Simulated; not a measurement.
# Ca: levels along high-symmetry lines

```yaml
crystal:
  lattice:
    - [0.00000, 2.79420, 2.79420]
    - [2.79420, 0.00000, 2.79420]
    - [2.79420, 2.79420, 0.00000]
  atoms:
    - { symbol: Ca, position: [0.00000, 0.00000, 0.00000] }
```

The geometry is COD entry 9011033, unchecked; take it as a test cell.

The calculation used an electronic-structure code, DFT, r2SCAN, all-electron LAPW, scalar-relativistic.

Numerical set-up: a Γ-centred 11×11×11 k mesh, Fermi–Dirac smearing of 0.08 eV, basis error target 0.5 meV/atom, no spin polarisation.

Points in fractions of the reciprocal vectors of this cell: Γ (0, 0, 0), X (0.5, 0, 0.5), U (0.625, 0.25, 0.625), K (0.375, 0.375, 0.75), L (0.5, 0.5, 0.5), W (0.5, 0.25, 0.75). The path joins them by straight lines in the order Γ–X–U–K–Γ–L–W–X; legs that retrace an earlier one aren't tabulated. Energies are in eV from the Fermi level.

(1) Metal or insulator at this level of theory?

(2) Tabulate bands 1 to 7, counted from the lowest band of the run, along the path.

## Answers

(1) No gap opens: metallic or semimetallic.

(2) 
```tsv
k (1/Å)	point	band 1	band 2	band 3	band 4	band 5	band 6	band 7
0.00	Γ	-43.89	-23.91	-23.91	-23.91	-4.23	2.66	2.66
0.22		-43.89	-23.92	-23.91	-23.91	-4.00	2.41	2.75
0.45		-43.88	-23.95	-23.92	-23.92	-3.32	1.86	2.88
0.67		-43.88	-23.99	-23.94	-23.94	-2.29	1.30	2.09
0.90		-43.87	-24.02	-23.95	-23.95	-1.11	0.91	1.34
1.12	X	-43.87	-24.03	-23.95	-23.95	-0.37	0.78	0.87
1.20		-43.87	-24.03	-23.95	-23.95	-0.34	0.78	0.87
1.28		-43.87	-24.02	-23.96	-23.95	-0.28	0.76	0.86
1.36		-43.87	-24.02	-23.96	-23.95	-0.17	0.73	0.84
1.44		-43.87	-24.01	-23.97	-23.95	-0.03	0.65	0.83
1.52	U	-43.87	-24.01	-23.98	-23.94	0.08	0.56	0.83
1.66		-43.87	-24.00	-23.98	-23.94	0.08	0.48	0.94
1.80		-43.87	-24.00	-23.98	-23.95	0.07	0.40	1.09
1.93		-43.87	-24.00	-23.98	-23.95	0.07	0.40	1.09
2.07		-43.87	-24.00	-23.98	-23.94	0.08	0.48	0.94
2.21	K	-43.87	-24.01	-23.98	-23.94	0.08	0.56	0.83
2.45		-43.87	-24.00	-23.98	-23.93	-0.74	0.92	1.07
2.69		-43.88	-23.99	-23.95	-23.92	-2.07	1.24	1.93
2.93		-43.88	-23.96	-23.93	-23.91	-3.21	1.78	2.58
3.16		-43.89	-23.92	-23.91	-23.91	-3.97	2.38	2.72
3.40	Γ	-43.89	-23.91	-23.91	-23.91	-4.23	2.66	2.66
3.60		-43.89	-23.92	-23.91	-23.91	-4.06	2.46	2.72
3.79		-43.88	-23.95	-23.91	-23.91	-3.54	1.95	2.81
3.99		-43.88	-23.99	-23.92	-23.92	-2.75	1.26	2.72
4.18		-43.88	-24.02	-23.92	-23.92	-1.76	0.43	2.58
4.38	L	-43.87	-24.03	-23.92	-23.92	-0.93	-0.31	2.52
4.54		-43.87	-24.03	-23.93	-23.93	-0.82	-0.29	2.36
4.69		-43.87	-24.02	-23.95	-23.93	-0.49	-0.21	1.96
4.85		-43.87	-24.01	-23.97	-23.94	-0.08	-0.01	1.47
5.01		-43.87	-24.00	-23.98	-23.95	0.12	0.51	1.01
5.17	W	-43.87	-23.99	-23.99	-23.95	0.28	0.76	0.76
5.28		-43.87	-24.00	-23.98	-23.95	0.19	0.75	0.78
5.40		-43.87	-24.01	-23.97	-23.95	0.00	0.76	0.81
5.51		-43.87	-24.02	-23.96	-23.95	-0.19	0.77	0.84
5.62		-43.87	-24.03	-23.95	-23.95	-0.32	0.77	0.87
5.73	X	-43.87	-24.03	-23.95	-23.95	-0.37	0.78	0.87
```

Run time: the run behind this took 2.2 s (wall time) on one thread (processor not recorded). The program was a development build.
